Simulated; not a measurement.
**BaCu2S2: what each run costs**

Cell: 20 atoms, space group Pnma, a = 9.308 Å, b = 4.061 Å, c = 10.408 Å, α = 90.00°, β = 90.00°, γ = 90.00°.

All runs are DFT with the program on 1 thread of Arm Neoverse V1 (aarch64; 8 cores open to the job, memory cap 3.0 GiB, no GPU), a shared host.

Q: Rank the runs by wall time, shortest first.
A. single point, PBE, 420 eV, 3×7×3 k-points, smearing 0.02 eV
B. single point at relaxed positions, r2SCAN, 500 eV, 3×7×3 k-points, smearing 0.02 eV
C. relaxation of the ions, PBE, 420 eV, 3×7×3 k-points, smearing 0.02 eV

A: A (1.8 min, 1.1 GiB), B (3.4 min, 1.9 GiB), C (5.4 min, 1.2 GiB).
